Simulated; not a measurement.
# Ga₂O₃: frozen normal mode

Level of theory: DFT r2SCAN, scalar-relativistic, plane waves, PAW. Cutoff 500 eV, Γ-centred 6×6×6 k-points, Gaussian smearing of 0.05 eV. No spin polarisation. Energies are free energies at this smearing, counted from the undisturbed cell; pressure is positive in compression.

The starting cell (relaxed at this level; this form isn't the usual structure):

```yaml
crystal:
  lattice:
    - [2.49230, 1.43893, 4.48067]
    - [-2.49230, 1.43893, 4.48067]
    - [0.00000, -2.87786, 4.48067]
  atoms:
    - { symbol: Ga, position: [0.35540, 0.35540, 0.35540] }
    - { symbol: Ga, position: [0.14460, 0.14460, 0.14460] }
    - { symbol: Ga, position: [0.64460, 0.64460, 0.64460] }
    - { symbol: Ga, position: [0.85540, 0.85540, 0.85540] }
    - { symbol: O, position: [0.55363, 0.94637, 0.25000] }
    - { symbol: O, position: [0.25000, 0.55363, 0.94637] }
    - { symbol: O, position: [0.94637, 0.25000, 0.55363] }
    - { symbol: O, position: [0.44637, 0.05363, 0.75000] }
    - { symbol: O, position: [0.75000, 0.44637, 0.05363] }
    - { symbol: O, position: [0.05363, 0.75000, 0.44637] }
```

A zone-centre mode of this cell is frozen in: each atom moves by x times its row below, so x is the largest displacement.
```
atom ux uy uz
 Ga1   0.000   0.000   1.000
 Ga2   0.000   0.000   1.000
 Ga3   0.000   0.000  -1.000
 Ga4   0.000   0.000  -1.000
  O5   0.000   0.178  -0.003
  O6  -0.154  -0.089  -0.003
  O7   0.154  -0.089  -0.003
  O8   0.000  -0.178   0.003
  O9   0.154   0.089   0.003
 O10  -0.154   0.089   0.003
```

```csv
x (Å),ΔE (meV/cell),force along the mode (eV/Å),pressure (GPa)
-0.2000,523.4,5.32,3.2
-0.1000,129.3,2.60,0.8
0.0000,0.0,0.00,0.0
0.0250,8.0,-0.64,0.0
0.0500,32.2,-1.29,0.2
0.0750,72.6,-1.94,0.4
0.1250,202.5,-3.26,1.2
0.1500,292.4,-3.93,1.8
0.1750,399.3,-4.62,2.4
```

By symmetry 0.2000 repeats -0.2000, -0.1500 repeats 0.1500, 0.1000 repeats -0.1000, -0.0500 repeats 0.0500 in energy, with the opposite slope along the path.

Run times: 9 of the runs behind this (r2SCAN single point; inputs of 10 atoms) needed 8 to 13 s of wall time each (median 9.7 s), on 2 threads of virtual AMD Turin (Zen 5). Launch command: `dft run input.yaml --threads 2 --pin off --max-ram 5120MiB --backend cpu --events-out ev --progress --plain --runs-dir out`. The hosts were shared, so the times are rough. The program was a development build.
